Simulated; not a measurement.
TiH₈N₂F₆: a ladder of calculations

Cell of run 1: a COD entry, ions relaxed with PBE at fixed cell.

```
Ti H N F
1.0
     5.92000    0.00000    0.00000
    -2.96000    5.12687    0.00000
     0.00000    0.00000    4.70200
Ti H N F
1 8 2 6
Cartesian
  0.0000 0.0000 0.0000
  2.9600 1.7090 4.2816
  0.0000 3.4179 0.4204
  2.9600 2.6761 2.8979
  2.1224 1.2254 2.8979
  3.7976 1.2254 2.8979
  0.8376 3.9015 1.8041
  0.0000 2.4508 1.8041
  -0.8376 3.9015 1.8041
  2.9600 1.7090 3.2532
  0.0000 3.4179 1.4488
  1.3453 0.7767 1.0701
  4.5747 0.7767 1.0701
  2.9600 3.5734 1.0701
  0.0000 1.5534 3.6319
  -1.6147 4.3502 3.6319
  1.6147 4.3502 3.6319
```

Atom numbers follow the list; atoms alike are taken as one site, whose name carries the number of the first.

All runs are DFT with the program (plane waves and PAW, scalar-relativistic unless spin–orbit coupling is named, Γ-centred meshes, Fermi–Dirac smearing where given) in this cell.

Run 1: PBE, atoms relaxed; 420 eV, 5×5×5 k-points, smearing 0.02 eV.
Run 2: r2SCAN, at the relaxed atoms; 500 eV, 5×5×5 k-points, smearing 0.02 eV.
Run 3: HSE06, at the relaxed atoms; 420 eV, 3×3×3 k-points, smearing 0.02 eV.

Problem. What does each run give, and what moves the gradients most?

Solution. 

```csv
run,Ti V_zz (η),H2 V_zz (η),H4 V_zz (η),N V_zz (η),F V_zz (η)
1,0.58 (0.00),3.12 (0.00),3.01 (0.01),0.40 (0.00),4.53 (0.08)
2,0.58 (0.00),3.05 (0.00),2.94 (0.01),0.41 (0.00),4.69 (0.07)
3,0.61 (0.00),3.11 (0.00),3.00 (0.01),0.38 (0.00),5.23 (0.08)
```

V_zz in 10²¹ V/m². Against run 1, the gradient tensors on these sites move by at most 0.19 in run 2 (F), 0.71 in run 3 (F).

The lattice is static: at room temperature ammonium may turn and average the couplings of its hydrogen. In runs 2, 3 the atoms aren't at the calculated equilibrium (largest force 0.32, 0.51 eV/Å). The entry's hydrogen positions were far off; the other atoms hardly move on relaxation.

Run times: 3 timed runs behind this (inputs of 17 atoms) needed 29 to 83 s of wall time each, on one thread of Arm Neoverse V1. Launch command: `dft run input.yaml --threads 1 --pin off --max-ram 3072MiB --backend cpu --events-out ev --progress --plain --runs-dir out`. The hosts were shared, so the times are rough. The program was a development build.
